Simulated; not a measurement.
# KTaO3: a line through a two-coordinate scan

How does the energy of KTaO3 (Pm-3m, No. 221; 5 atoms in the cell) vary with volume per atom, at c/a of the conventional cell = 1.128?

Computed with an electronic-structure code (DFT PBEsol, scalar-relativistic, plane waves, PAW, unless a step's input says otherwise).

16 further runs of the same task are left out: 16 set aside as unsound or not needed.

### Step 1. The structure to begin with

Symmetry: Pm-3m, No. 221, cubic system. Conventional cell: a = 3.985 Å, b = 3.985 Å, c = 3.985 Å, α = 90.00°, β = 90.00°, γ = 90.00°. K (site symmetry m-3m) is surrounded by 12 O at 2.82 Å. Ta (site symmetry m-3m) is surrounded by 6 O at 1.99 Å. O (site symmetry 4/mmm) has 2 Ta at 1.99 Å and 4 K at 2.82 Å as nearest neighbours.

As a file:

```
K Ta O
1.0
     3.98536    0.00000    0.00000
     0.00000    3.98536    0.00000
     0.00000    0.00000    3.98536
K Ta O
1 1 3
Direct
  0.50000 0.50000 0.50000
  0.00000 0.00000 0.00000
  0.50000 0.00000 0.00000
  0.00000 0.50000 0.00000
  0.00000 0.00000 0.50000
```

It is the result of an earlier relaxation at this level (volume 12.66 Å³/atom; gap on the mesh: 2.14 eV).

### Step 2. What is varied

The energy is mapped over volume and the cell's shape.

First coordinate, volume per atom: 7 values from 11.647 to 13.673 Å³. Second coordinate, c/a of the conventional cell: 7 values from 0.886 to 1.128.

Nothing else is relaxed (symmetry fixes all fractional coordinates). Energies count from the relaxed crystal. Points are written as (first, second).

### Step 3. The run at (11.985 Å³, 1.128)

Input file input.yaml:

```yaml
crystal:
  lattice:
    - [3.7590143397, 0.0, 0.0]
    - [0.0, 3.7590143397, 0.0]
    - [0.0, 0.0, 4.240919978]
  atoms:
    - { symbol: K, position: [0.5, 0.5, 0.5] }
    - { symbol: Ta, position: [0.0, 0.0, 0.0] }
    - { symbol: O, position: [0.5, 0.0, 0.0] }
    - { symbol: O, position: [0.0, 0.5, 0.0] }
    - { symbol: O, position: [0.0, 0.0, 0.5] }
basis:
  ecutwfc: 520.0
kpoints:
  mp_grid: { grid: [8, 8, 8] }
hamiltonian:
  xc: pbesol
  pseudopotentials: { kind: paw }
scf:
  occupations: { method: gaussian, width: 0.05 }
output:
  forces: true
  stress: true
  eigenvalues: true
  write_density: true
  write_potential: true
  elf: true
  volumetric_format: npy
```

Command:

```
dft run input.yaml --threads 1 --pin off --max-ram 2048MiB --backend cpu --events-out ev --progress --plain --runs-dir out
```

The session goes on with these runs: the other points of the line.

Before running it: what results should come out? Wanted: for each run, volume per atom; energy; slope; pressure.

The runs gave:

| volume per atom (Å³) | step | energy (meV/atom) | slope (meV/atom per Å³) | pressure (GPa) | band gap on the k-mesh (eV) |
| --- | --- | --- | --- | --- | --- |
| 11.647 | – | 229 | −169 | 27.1 | 2.12 |
| 11.985 | 3 | 181 | −117 | 18.8 | 2.06 |
| 12.322 | 4 | 149 | −72 | 11.6 | 2.01 |
| 12.660 | 5 | 131 | −34 | 5.4 | 1.95 |
| 12.998 | 6 | 126 | 0 | 0.0 | 1.90 |
| 13.335 | 7 | 131 | 29 | −4.7 | 1.84 |
| 13.673 | 8 | 145 | 55 | −8.8 | 1.78 |

Energies count from the relaxed crystal. Rows without a step come from runs not printed here or follow by symmetry. Slopes come from the forces (and the stress, where the cell changes), not from differences of energies.

**Reading.** The lowest point of the line is at 12.998 Å³, 126 meV/atom from the zero. A fit to energies and slopes at the lowest point and its two neighbours puts the minimum at 12.9975 Å³, with a curvature of about 93 meV/atom per (Å³)². V·d²E/dV² there is about 190 GPa, a bulk modulus under this line's constraint. The highest point computed, at 11.647 Å³, lies 103 meV/atom above the lowest. This is one cut through a surface in two coordinates; the map's lowest point lies off it. These runs have no spin-orbit coupling; with Ta it would split and shift bands.

These are semilocal Kohn-Sham gaps, which aren't the measured quantity. Such gaps usually fall short of the measured ones.

**Sources of the measured values.**

Potassium tantalate is a framework of corner-sharing TaO₆ octahedra, with partly covalent Ta–O bonds and K⁺ in the cavities, and its cubic cell has a reported edge of 3.989 Å, a value quoted from earlier work [1]. The stiffness of this framework appears in the elastic constants from earlier Brillouin scattering: C₁₁ = 4.344 ± 0.049, C₁₂ = 1.027 ± 0.038 and C₄₄ = 0.990 ± 0.020, in 10¹¹ N/m² [2].

Against the oxygen cage, the polar transverse optic mode is soft. Inelastic neutron scattering on single crystals gives 2.6 meV near the zone centre at 10 K [3], and a squared frequency that saturates at about 6 meV² below 10 K [2], or about 2.4 meV. Zero-point motion and anharmonicity stiffen this mode, so a static harmonic calculation can place it too low or even make it unstable.

The same softness makes the permittivity large: about 4000 at 10 K in an oxygen-annealed ceramic made from powder with 2 mol% K excess [4], and about 5700 at low temperature for a (111) substrate under EuO [5]. The latter is derived from carrier density against gate voltage, in a parallel-plate approximation, and is higher than capacitance measurements on single crystals usually give (roughly 4000 to 4500). In the ceramics, larger grains are argued to raise the permittivity [4].

Calorimetry on crushed ceramics gives a specific heat rising from about 400 J/(K kg) at 300 K to about 500 J/(K kg) at 1000 K, within 10% [4].

Room-temperature photoluminescence of a pristine crystal peaks at 3.5 eV, assigned to near-band-edge emission [1]; this is an emission energy, not an absorption threshold.

Sources

[1] "Oxygen vacancy induced electronic structure modification of KTaO$_3$" (2020, arXiv:2005.13281)
[2] "Low energy phonon spectrum and its parameterization in pure KTaO3 under 80 K" (2000, arXiv:cond-mat/0009009)
[3] "The Broad Brillouin Doublet and CP of Ktao_3 : Second Sound vs. Two-Phonon Difference Scattering" (2000, arXiv:cond-mat/0009011)
[4] "Dense and single-phase KTaO$_{3}$ ceramics obtained by spark plasma sintering" (2023, arXiv:2308.14403)
[5] "Tunable superconductivity and its origin at KTaO3 interfaces" (2023, doi:10.1038/s41467-023-36309-2)

Timing: 8 timed runs behind this (inputs of 5 atoms) took 14 s to 13 min of wall time each (median 18 s), on one thread of Arm Neoverse N1. Among them: PBEsol single point (6 runs), 14 to 24 s each; PBEsol cell relaxation, 31 s. This isn't a like-for-like benchmark. The hosts were shared with other jobs. The program was a development build.
